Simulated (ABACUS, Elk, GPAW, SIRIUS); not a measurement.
**The equilibrium volume of Sn**

The structure is cubic, space group Fd-3m (No. 227). The conventional cell has a = 6.467 Å, b = 6.467 Å, c = 6.467 Å, α = 90.00°, β = 90.00°, γ = 90.00°. Sn (site symmetry -43m) has 4 Sn at 2.80 Å as nearest neighbours.

This isn't the form of Sn at room conditions, which is tetragonal (white tin).

| rung | level | program and potentials | cutoff (eV) | k mesh | smearing | task | core time | chip | equilibrium volume (Å³/atom) | miss | notes |
| --- | --- | --- | --- | --- | --- | --- | --- | --- | --- | --- | --- |
| GGA + dispersion | PBE+D3(zero damping) | SIRIUS, PseudoDojo 0.4.1 PBE standard (scalar relativistic) | 983 | 3 × 3 × 3 | fermi-dirac 0.05 | relaxation of cell and atoms | - | Arm Neoverse V2 | 38.00 | +11.2 % | coarse mesh |
| GGA + dispersion | PBE+D4 | SIRIUS, PseudoDojo 0.4.1 PBE standard (scalar relativistic) | 983 | 3 × 3 × 3 | fermi-dirac 0.05 | relaxation of cell and atoms | - | Arm Neoverse V2 | 37.18 | +8.8 % | coarse mesh |
| GGA + dispersion | OLYP+D3(BJ) | GPAW, PAW data sets generated for this functional | 600 | 6 × 6 × 6 | fermi-dirac 0.05 | equation of state | 62 s | AMD EPYC 9R45 Zen 5 | 33.74 | -1.2 % | - |
| LDA | LDA | GPAW, the program's PAW data sets (release 1.2.1) made for this functional | 600 | 6 × 6 × 6 | fermi-dirac 0.05 | equation of state | 82 s | Intel Xeon Platinum 8488C Sapphire Rapids | 33.73 | -1.3 % | - |
| GGA + dispersion | BLYP+D3(BJ) | GPAW, PAW data sets generated for this functional | 600 | 6 × 6 × 6 | fermi-dirac 0.05 | equation of state | 90 s | Intel Xeon Platinum 8488C Sapphire Rapids | 35.59 | +4.2 % | - |
| GGA + dispersion | PBEsol+D3(BJ) | ABACUS, PseudoDojo NC SR 0.4.1 PBE standard, plane waves | 993 | 5 × 5 × 5 | fermi-dirac 0.05 | equation of state | - | Intel Xeon Platinum 8259CL Skylake/Cascade Lake | 34.18 | +0.1 % | potentials made for PBE; fit through 4 volumes |
| GGA + dispersion | PBEsol+D3(zero damping) | ABACUS, PseudoDojo NC SR 0.4.1 PBE standard, plane waves | 993 | 5 × 5 × 5 | fermi-dirac 0.05 | equation of state | - | Intel Xeon Platinum 8259CL Skylake/Cascade Lake | 34.76 | +1.8 % | potentials made for PBE; fit through 4 volumes |
| GGA | PBEsol | ABACUS, PseudoDojo NC SR 0.4.1 PBE standard, plane waves | 993 | 5 × 5 × 5 | fermi-dirac 0.05 | equation of state | - | Intel Xeon Platinum 8259CL Skylake/Cascade Lake | 35.28 | +3.3 % | potentials made for PBE; fit through 4 volumes |
| GGA + dispersion | PBEsol+D3(BJ)+ABC | ABACUS, PseudoDojo NC SR 0.4.1 PBE standard, plane waves | 993 | 5 × 5 × 5 | fermi-dirac 0.05 | equation of state | - | Intel Xeon Platinum 8259CL Skylake/Cascade Lake | 34.26 | +0.3 % | potentials made for PBE; fit through 4 volumes |
| GGA | PBEsol | GPAW, PAW data sets generated for this functional | 600 | 7 × 7 × 7 | fermi-dirac 0.05 | equation of state | 2 min | Arm Neoverse V2 | 34.79 | +1.8 % | - |
| GGA | PBEsol | SIRIUS, PseudoDojo 0.4.1 PBEsol standard (scalar relativistic) | 983 | 7 × 7 × 7 | fermi-dirac 0.05 | equation of state | - | Arm Neoverse V2 | 35.08 | +2.7 % | - |
| LDA | LDA | Elk, all-electron APW+lo, large basis | - | 7 × 7 × 7 | fermi-dirac 0.05 | equation of state | - | AMD EPYC 9R45 Zen 5 | (a) | ? | - |
| GGA | PBEsol | Elk, all-electron APW+lo, large basis | - | 7 × 7 × 7 | fermi-dirac 0.05 | equation of state | - | Intel Xeon Skylake/Cascade Lake | (b) | ? | - |

Times are single runs on shared hosts and different chips, so they are rough; meshes, cutoffs and the tasks' sizes weigh on the time. All rows: no spin polarisation. Smearing widths are in eV. For a metal such meshes aren't converged. Meshes differ between rows, which moves values too. Meshes are those of the run's cell of 2 atoms unless a note names another. Relaxations start from the cell shown or near it and stop with a little pressure left. The cell shown, of 33.80 Å³ an atom, is the runs' start and not the measured value. Misses use the values as printed. Runs on faulty files, with rough fits or with known faults for this quantity aren't shown. No row holds spin-orbit coupling.

Measured: 34.16 Å³/atom (arxiv:1703.07488). The runs are for a static lattice.

Question: Estimate the values left out from the other rows.

Answer: (a) 33.94 Å³/atom, miss -0.6 %; (b) 34.99 Å³/atom, miss +2.4 %.
